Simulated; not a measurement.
The system is MnSb.

```
CELL_PARAMETERS angstrom
4.15000 0.00000 0.00000
-2.07500 3.59401 0.00000
0.00000 0.00000 5.78000
ATOMIC_POSITIONS crystal
Sb 0.66667 0.33333 0.75000
Sb 0.33333 0.66667 0.25000
Mn 0.00000 0.00000 0.50000
Mn 0.00000 0.00000 0.00000
```

Base run:

- Program: an electronic-structure code
- Functional: PBE
- Potentials or basis: built-in PAW
- Cutoff: 420 eV (not typed: the program's choice for these potentials)
- k mesh: 6 × 6 × 4
- Occupations: fermi-dirac, width 0.05 eV
- Spin: collinear spin, ferromagnetic start
- Starting moments: [0.0, 0.0, 2.0, 2.0] μB
- Fixed moment: 4 μB

Its results: pressure -11.4 GPa; site moments Sb -0.17; Mn +2.26 μB.

The run is repeated on the same cell with these changes: fixed moment from 4 μB to 16 μB; moments at the start from [0.0, 0.0, 2.0, 2.0] to [0.0, 0.0, 8.0, 8.0]. What comes out?

Pressure 43.0 GPa; site moments Sb +0.99; Mn +5.10 μB.

Caveats: the total moment is fixed, so each spin has its own Fermi level; only a ferromagnetic start was run, and an antiferromagnetic order may lie lower in energy; the thresholds are loose for stress; the pressure on the cell as given is tens of GPa (some runs).

Timing: of two timed runs behind this (PBE single point; inputs of 4 atoms), the shorter needed 4.7 s of wall time and the longer 5.8 s, on 2 threads of Arm Neoverse V2. Launch command: `dft run input.yaml --threads 2 --pin off --max-ram 5632MiB --backend cpu --events-out ev --progress --plain --runs-dir out`. The hosts were shared with other jobs. The program was a development build.
